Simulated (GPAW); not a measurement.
Here is a GPAW 26.7.0 calculation.

Contents of run.py:

```python
from ase import Atoms
from ase.filters import FrechetCellFilter
from ase.io import write
from ase.optimize import BFGS
from gpaw import GPAW, PW, setup_paths

setup_paths.insert(0, '.')

atoms = Atoms(['W'],
              cell=[[-1.582345, 1.582345, 1.582345],
                    [1.582345, -1.582345, 1.582345],
                    [1.582345, 1.582345, -1.582345]],
              scaled_positions=[[0.0, 0.0, 0.0]],
              pbc=True)

calc = GPAW(mode=PW(600),
            xc='PBEsol',
            kpts={'size': (12, 12, 12), 'gamma': True},
            occupations={'name': 'fermi-dirac', 'width': 0.05},
            nbands=16,
            convergence={'density': 1e-05, 'forces': 0.0001},
            maxiter=150,
            txt='gpaw.txt')
atoms.calc = calc
opt = BFGS(FrechetCellFilter(atoms), trajectory='relax.traj', logfile='-')
done = opt.run(fmax=0.02, steps=60)
calc.write('gs.gpw')
write('result.traj', atoms)
print('Converged:', done)
print('Cell:', atoms.cell.cellpar().round(4))
print('Volume:', round(atoms.get_volume(), 4))
print(atoms.get_scaled_positions().round(5))
```

Potentials or basis: PAW data sets generated in the run's folder for this functional, pw.

Launch:

```console
$ gpaw-setup -f PBEsol W
$ OMP_NUM_THREADS=1 python run.py
```

Task: Predict the space group after relaxing (to 0.05 Å).

Result: Im-3m (No. 229).

Task: Predict the band gap on the k mesh.

Result: None (metal or under the smearing width).

Step by step:
```tsv
step	energy change (eV)	largest force (eV/Å)	pressure (GPa)	volume (Å³)
1	0.0000	0.0000	-3.28	15.85
2	-0.0014	0.0000	1.08	15.63
3	-0.0016	0.0000	-0.01	15.68
```

Caveat: the real-space grid changes only in steps as the cell moves. Spin-orbit coupling is left out, which matters for the levels of W.

A run of the PBEsol cell relaxation behind this took 67 s of wall time on one thread of Intel Xeon at 2.5 GHz (Skylake/Cascade Lake). The host was shared with other jobs, which can slow a run.
